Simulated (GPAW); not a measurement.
**AlN: relaxation of cell and atoms with BP86+D4**

Crystal: AlN.

```xyz
4
Lattice="3.1130 0.0000 0.0000 -1.5565 2.6959 0.0000 0.0000 0.0000 4.9810" Properties=species:S:1:pos:R:3 pbc="T T T"
Al    1.5565    0.8986    2.4905
Al    0.0000    1.7973    0.0000
N     1.5565    0.8986    4.3833
N     0.0000    1.7973    1.8928
```

| Item | Value |
| --- | --- |
| Program | GPAW 26.7.0 |
| Task | relaxation of cell and atoms |
| Functional | BP86 |
| Dispersion | D4 |
| Potentials or basis | PAW data sets generated in the run's folder for this functional |
| Cutoff | 800 eV |
| Basis | pw |
| k mesh | 7 × 7 × 4 |
| Occupations | fermi-dirac, width 0.05 eV |
| Spin | no spin polarisation |
| Maxiter | 150 |
| Optimizer | BFGS |
| Fmax | 0.02 eV/Å |
| Max steps | 60 |

The relaxed volume is 10.30 Å³/atom, the relaxed cell is a = 3.097 Å, b = 3.097 Å, c = 4.959 Å, α = 90.00°, β = 90.00°, γ = 120.00° and the space group after relaxing (to 0.05 Å) is P6_3mc (No. 186). The energy gained by relaxing is 1.1 meV/atom, the ionic steps are 5 and the pressure after relaxing is 0.0 GPa. The largest force after relaxing is 0.008 eV/Å. The band gap on the k mesh is 4.42 eV, direct and the dispersion energy per atom is -0.504 eV.

Forces on the atoms (eV/Å):
```
Al   0.000  0.000  0.008
Al   0.000  0.000  0.008
N    0.000  0.000 -0.008
N    0.000  0.000 -0.008
```

Stress tensor (GPa, compression positive):
```
 0.14  0.00  0.00
 0.00  0.14  0.00
 0.00  0.00 -0.18
```

The path:
```tsv
step	energy change (eV)	largest force (eV/Å)	pressure (GPa)	volume (Å³)
1	0.0000	0.1315	-2.95	41.80
2	-0.0020	0.0767	-2.56	41.72
3	-0.0042	0.0640	-1.01	41.39
4	-0.0044	0.0574	-0.64	41.32
5	-0.0043	0.0085	0.03	41.19
```

Final structure:
```
Al N
1.0
     3.09677    0.00000    0.00000
    -1.54838    2.68188    0.00000
     0.00000    0.00000    4.95928
Al N
2 2
Direct
  0.66667 0.33333 0.49899
  0.33333 0.66667 0.99899
  0.66667 0.33333 0.88102
  0.33333 0.66667 0.38101
```

Levels at points of the mesh, in eV from the valence-band top:
| k point | band 6 | band 7 | band 8 | band 9 | band 10 | band 11 |
| --- | --- | --- | --- | --- | --- | --- |
| (0.00, 0.00, 0.00) | -0.22 | -0.22 | 0.00 | 4.42 | 6.83 | 10.82 |
| (0.00, 0.00, 0.50) | -0.56 | -0.56 | -0.56 | 6.66 | 6.66 | 10.50 |

Wall time 90 s on 1 thread of AMD EPYC 9R14 (Zen 4) (shared host), peak memory 0.32 GiB.

Caveat: the real-space grid changes only in steps as the cell moves.
